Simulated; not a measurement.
# Nb (Im-3m): a series of runs, part 2 of 2

The steps go on from the part before.

## Step 4: Band structure, PBEsol, spin-orbit coupling, no magnetisation

The input, input.yaml:

```yaml
crystal:
  lattice:
    - [-1.66395, 1.66395, 1.66395]
    - [1.66395, -1.66395, 1.66395]
    - [1.66395, 1.66395, -1.66395]
  atoms:
    - { symbol: Nb, position: [0.0, 0.0, 0.0] }
hamiltonian:
  xc: pbesol
  pseudopotentials: { kind: paw_fr }
magnetization:
  noncollinear: true
  spin_orbit: true
kpoints:
  mp_grid: { grid: [8, 8, 8] }
  band_path:
    path:
      - [[0.0, 0.0, 0.0], [0.5, -0.5, 0.5], [0.0, 0.0, 0.5], [0.0, 0.0, 0.0], [0.25, 0.25, 0.25], [0.5, -0.5, 0.5]]
      - [[0.25, 0.25, 0.25], [0.0, 0.0, 0.5]]
    npoints: 14
scf:
  occupations: { method: fermi_dirac, width: 0.05 }
  n_extra_bands: 6
output:
  forces: true
  stress: true
  eigenvalues: true
  fatbands: true
```

On the command line:

```bash
> dft run input.yaml --threads 2 --pin off --max-ram 5632MiB --backend cpu --events-out ev --progress --plain --runs-dir out
```

Run time: 3.1 s. Hardware: 2 threads of Intel Xeon at 2.70GHz, shared host; peak memory 0.34 GiB.

The run converged. Its results:

- Free energy: -4496.4409 eV
- Pressure: -8.1 GPa
- Band gap on the k mesh: none (metal or under the smearing width)

Levels at the corners of the path, in eV from the Fermi level:
```csv
point,band 9,band 10,band 11,band 12,band 13,band 14,band 15,band 16
Γ,-5.77,-5.77,0.45,0.45,0.45,0.45,0.56,0.56
H,-3.49,-3.49,-3.49,-3.49,5.54,5.54,5.54,5.54
N,-3.52,-3.52,-1.48,-1.48,2.30,2.30,3.34,3.34
Γ,-5.77,-5.77,0.45,0.45,0.45,0.45,0.56,0.56
P,-1.06,-1.06,-0.91,-0.91,-0.91,-0.91,4.13,4.13
H,-3.49,-3.49,-3.49,-3.49,5.54,5.54,5.54,5.54
P,-1.06,-1.06,-0.91,-0.91,-0.91,-0.91,4.13,4.13
N,-3.52,-3.52,-1.48,-1.48,2.30,2.30,3.34,3.34
```

Caveat: the PAW data sets come from PBE, with cores solved anew for the run's functional, which leaves a small shift of forces and pressure.

## Step 5: Band structure, RPBE

Changes to input.yaml since step 4:

```diff
@@ -8,9 +8,6 @@
 hamiltonian:
-  xc: pbesol
-  pseudopotentials: { kind: paw_fr }
-magnetization:
-  noncollinear: true
-  spin_orbit: true
+  xc: rpbe
+  pseudopotentials: { kind: paw }
 kpoints:
-  mp_grid: { grid: [8, 8, 8] }
+  mp_grid: { grid: [11, 11, 11] }
   band_path:
@@ -27,2 +24,2 @@
   eigenvalues: true
-  fatbands: true
+  fatbands: false
```

Potentials or basis: built-in PAW.

On the command line:

```bash
> dft run input.yaml --threads 2 --pin off --max-ram 5632MiB --backend cpu --events-out ev --progress --plain --runs-dir out
```

The program printed:

```text
Warning: RAYON_NUM_THREADS=2 ignored (pool sized by the plan → 2); use --threads N
scf.n_extra_bands = 6 over 7 filled bands (N_el = 13.0): the run solves 13 bands
Engine: dft, x86_64-unknown-linux-gnu
Pseudopotentials: kind: paw
Pseudopotential: Nb, paw, valence charge 13, recommended cutoff 420 eV (normal), Nb.paw
Functional definition: RPBE
  parameter kappa = 0.804
  parameter beta = 0.06672455060314922
  exchange = rpbe_x(kappa = kappa, mu = beta*pi^2/3)
  correlation = pbe_c(beta = beta)
Crystal: 1 atoms, lattice volume = 18.428 Å³
Basis set: ecut = 420 eV, 369 PW (Γ), exchange–correlation on 40×40×40 points (8 copies of the dense FFT grid, shifted against one another)
Bands: 13, of which v1, the nominal top of the filled ones, is band 7 counted from 1 (6 counted from 0)
Symmetry: 48 space group operations
Space group: Im-3m (ITA 229), of the structure as read, at distance tolerance 2.6e-5 Å
k-points: 56 of 1331
Non-local potential: Nb, projectors of the file, l = 0: 3, l = 1: 2, l = 2: 2, l = 3: 1
PAW form: soft (Blöchl's): semilocal exchange-correlation on the pseudo side does not see the compensation charge
[... 30 lines left out ...]
  E_vxc        = -212.848064  (∫ρ·V_xc dr)
  E_paw        = -3079.957546  (= ΣΔE_a)
  E_vpaw       = -106.770446  (= ΣTr[D̂ρ^β])
  E_aug_tail   = 0.000006  (compensation charges beyond the density's cutoff)
  E_ewald      = -1330.601953
  E_core_change = -0.085928  (= ΣΔE_core)
  E_smearing   = -0.014676  (= −TS)
  E_closure    = -0.000000  (closes the sum)
  Σ components = -4559.179878   (vs F -4559.179878, Δ=0.00e0)
--- Forces (eV/Å), atoms counted from 1 ---
  atom   1  Nb    -0.00000000     0.00000000    -0.00000000
  max |Σ_I F_I| component: 1.44e-32 eV/Å
--- Stress (GPa, compression-positive) ---
        0.828844       0.000000       0.000000
        0.000000       0.828844       0.000000
        0.000000       0.000000       0.828844
  P = ⅓ Tr σ = 0.8288 GPa (8.288 kbar)
--- Band table (eV; the first three rows and the last of 56) ---
  k-point 0: bands = ["-37.0103", "-12.3711", "-12.3711", "-12.3711", "11.5315", "17.7562", "17.7562", "17.7562", "20.5920", "20.5920", "31.4538", "31.4538", "31.4538"]
  k-point 1: bands = ["-36.9928", "-12.4782", "-12.4039", "-12.3719", "11.8585", "17.5583", "17.7009", "18.0714", "20.3135", "20.5952", "31.7047", "32.0181", "32.1439"]
  k-point 2: bands = ["-36.9457", "-12.7589", "-12.4908", "-12.3741", "12.7151", "17.0748", "17.4481", "18.9844", "20.0087", "20.6409", "32.0019", "33.2622", "33.5845"]
  k-point 55: bands = ["-36.6346", "-13.2377", "-13.2181", "-13.2181", "13.8855", "13.9356", "22.2353", "22.2353", "22.6655", "25.8356", "27.0364", "27.0364", "35.9525"]
```

Wall time 1.1 s (2 threads of Intel Xeon at 2.70GHz, shared host); peak memory 0.29 GiB.

Results:

```yaml
Free_energy: -4559.1799 eV
Pressure: 0.8 GPa
Band_gap_on_the_k_mesh: none (metal or under the smearing width)
```

Levels at the corners of the path, in eV from the Fermi level:
```
point  band 3  band 4  band 5  band 6  band 7  band 8  band 9  band 10
    Γ  -29.72  -29.72   -5.82    0.40    0.40    0.40    3.24     3.24
    H  -30.59  -30.59   -3.56   -3.56    5.47    5.47    5.47     8.92
    N  -30.12  -29.73   -3.58   -1.56    2.21    3.26    3.92     6.20
    Γ  -29.72  -29.72   -5.82    0.40    0.40    0.40    3.24     3.24
    P  -30.36  -30.36   -1.05   -1.05   -1.05    4.05    4.05     9.30
    H  -30.59  -30.59   -3.56   -3.56    5.47    5.47    5.47     8.92
    P  -30.36  -30.36   -1.05   -1.05   -1.05    4.05    4.05     9.30
    N  -30.12  -29.73   -3.58   -1.56    2.21    3.26    3.92     6.20
```

Caveat: the PAW data sets come from PBE, with cores solved anew for the run's functional, which leaves a small shift of forces and pressure.

## Step 6: Band structure, revPBE

Changes to input.yaml since step 5:

```diff
@@ -8,3 +8,3 @@
 hamiltonian:
-  xc: rpbe
+  xc: revpbe
   pseudopotentials: { kind: paw }
```

Potentials or basis: built-in PAW.

On the command line:

```bash
> dft run input.yaml --threads 2 --pin off --max-ram 5632MiB --backend cpu --events-out ev --progress --plain --runs-dir out
```

Run time: 1.4 s. Hardware: 2 threads of Intel Xeon at 2.70GHz, shared host; peak memory 0.29 GiB.

Results (log left out):

```
Free energy            : -4557.1922 eV
Pressure               : 0.0 GPa
Band gap on the k mesh : none (metal or under the smearing width)
```

Levels at the corners of the path, in eV from the Fermi level:
```
point  band 2  band 3  band 4  band 5  band 6  band 7  band 8  band 9  band 10  band 11
    Γ  -29.72  -29.72  -29.72   -5.82    0.40    0.40    0.40    3.24     3.24    14.10
    H  -30.58  -30.58  -30.58   -3.56   -3.56    5.47    5.47    5.47     8.92     8.92
    N  -30.98  -30.12  -29.73   -3.58   -1.56    2.21    3.26    3.92     6.21    11.54
    Γ  -29.72  -29.72  -29.72   -5.82    0.40    0.40    0.40    3.24     3.24    14.10
    P  -30.36  -30.36  -30.36   -1.05   -1.05   -1.05    4.05    4.05     9.28    11.69
    H  -30.58  -30.58  -30.58   -3.56   -3.56    5.47    5.47    5.47     8.92     8.92
    P  -30.36  -30.36  -30.36   -1.05   -1.05   -1.05    4.05    4.05     9.28    11.69
    N  -30.98  -30.12  -29.73   -3.58   -1.56    2.21    3.26    3.92     6.21    11.54
```

Caveat: the PAW data sets come from PBE, with cores solved anew for the run's functional, which leaves a small shift of forces and pressure.

## Step 7: Summary

| task | level | spin | k mesh | atoms under strain | q mesh | points for each segment of the path | gap on the mesh (eV) | pressure (GPa) |
| --- | --- | --- | --- | --- | --- | --- | --- | --- |
| elastic constants | LDA | off | 8 × 8 × 8 | clamped | - | - | none | -11.8 |
| phonons | PBE | off | 8 × 8 × 8 | - | 4 × 4 × 4 | 8 | none | - |
| band structure | PBEsol | SOC, no magnetisation | 8 × 8 × 8 | - | - | 14 | none | -8.1 |
| band structure | RPBE | off | 11 × 11 × 11 | - | - | 14 | none | 0.8 |
| band structure | revPBE | off | 11 × 11 × 11 | - | - | 14 | none | 0.0 |

Alike in all rows: potentials or basis built-in PAW; cell as given; cutoff (eV) 420; smearing fermi-dirac 0.05 eV.

Every run on the cell as given and a fine mesh finds a metal. The pressure there spans -11.8 GPa (LDA) to 0.8 GPa (RPBE); a positive pressure means that this level wants a larger cell, a negative one a smaller.

Caveats: the PAW data sets come from PBE, with cores solved anew for the run's functional, which leaves a small shift of forces and pressure (some runs); the cell is more than 3 GPa from zero pressure, which shifts response properties (some runs); elastic constants of metals need much finer meshes, so these are rough (some runs).

Total energies depend on the potentials used, so only differences within one code and one set of settings carry meaning.
